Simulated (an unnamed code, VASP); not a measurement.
## BaO2: VASP beside the unnamed code

```
CELL_PARAMETERS angstrom
-1.90080 1.90080 3.38930
1.90080 -1.90080 3.38930
1.90080 1.90080 -3.38930
ATOMIC_POSITIONS crystal
Ba 0.00000 0.00000 0.00000
O 0.60930 0.60930 0.00000
O 0.39070 0.39070 0.00000
```

Alike in both runs: task relaxation of cell and atoms; functional PBE; k mesh 10 × 10 × 10; occupations fermi-dirac, width 0.05 eV; no spin polarisation.

|  | VASP | unnamed code |
| --- | --- | --- |
| version | VASP 6.6.1 | unnamed code |
| potentials or method | VASP PAW PBE potentials, release 64 (Ba_sv, O) | unnamed-code PAW |
| plane-wave cutoff (eV) | 600 | 420 |
| valence electrons in the cell | 22 | 22 |

```csv
,VASP,unnamed code,unnamed code less VASP
"gap on the k mesh at the Fermi level, each at its own relaxed structure (eV)",2.25,2.31,+0.065
relaxed volume (Å³/atom),17.37,16.97,-0.399
relaxed cell length with the largest relative difference (Å),4.431,4.397,-0.0340
energy change over the relaxation (meV/atom),-15,-6,+9.1
```

Caveats: spin-orbit coupling is left out, which moves the levels of the heavy elements; the plane-wave basis is chosen anew once the cell has moved, so the energies of steps on either side of that aren't comparable (unnamed code); the pressure holds a Pulay correction of +0.5 GPa for the finite cutoff (unnamed code). Zero-point motion and thermal expansion aren't in these numbers. A k mesh can miss the band edges.

Run times:

- unnamed code: 32 s of wall time on 1 thread of an Intel Xeon at 2.3 GHz, started by `dft run input.yaml --threads 1 --pin off --max-ram 3584MiB --backend cpu --events-out ev --progress --plain --runs-dir out`.

Each time is that of a single run on a shared host, so it is rough. The unnamed code's time covers its whole relaxation, of 9 steps. The unnamed code was a development build. These times show the scale of the cost.
